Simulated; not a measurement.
TaSeS:

```xyz
3
Lattice="3.4333 0.0000 0.0000 -1.7167 2.9733 0.0000 0.0000 0.0000 6.3999" Properties=species:S:1:pos:R:3 pbc="T T T"
Ta    0.0000    0.0000    0.0678
Se    1.7167    0.9911    4.7610
S     0.0000    1.9822    1.5712
```

The cell comes from a database or a generator and needn't be the stable form of this composition.

Base run:

| Item | Value |
| --- | --- |
| Program | unnamed code |
| Functional | PBEsol |
| Potentials or basis | all-electron LAPW, scalar-relativistic |
| Cutoff | 266 eV |
| Density cutoff | 1064 eV |
| Basis error allowed | 0.002 eV/atom |
| k mesh | 7 × 7 × 3 |
| Occupations | fermi-dirac, width 0.05 eV |
| Spin | no spin polarisation |

Its results: pressure -4.4 GPa; largest force 0.392 eV/Å.

Q: After a change of settings the same cell gave: pressure -4.0 GPa; largest force 0.622 eV/Å. Which change was it?
A. potentials or basis from all-electron LAPW, scalar-relativistic to all-electron LAPW, non-relativistic; k mesh from 7 × 7 × 3 to 9 × 9 × 4
B. k mesh from 7 × 7 × 3 to 5 × 5 × 2; occupations from fermi-dirac, width 0.05 eV to fermi-dirac, width 0.03 eV
C. functional from PBEsol to LDA; k mesh from 7 × 7 × 3 to 9 × 9 × 4
D. functional from PBEsol to r2SCAN; k mesh from 7 × 7 × 3 to 9 × 9 × 4

A: B.

Caveats: some runs use coarse meshes; the k mesh is thin for a metal, which can move the energy by tens of meV per atom; this functional lacks dispersion, which binds the layers, so the pressure and a relaxed spacing across them are unreliable.

Not every run made on this cell is shown here.

Timing: 10 timed runs behind this (inputs of 3 atoms) took 7.3 s to 2.8 min of wall time each (median 31 s), on 2 threads of Arm Neoverse V1 or Arm Neoverse V2. For example: PBEsol single point (2 runs), 7.3 to 29 s each; LDA band structure, 29 s; r2SCAN band structure, 33 s; PBEsol band structure (4 runs), 28 to 40 s each; PBEsol band structure with spin-orbit coupling, 2.8 min. This isn't a like-for-like benchmark. The hosts were shared, and the program was a development build.
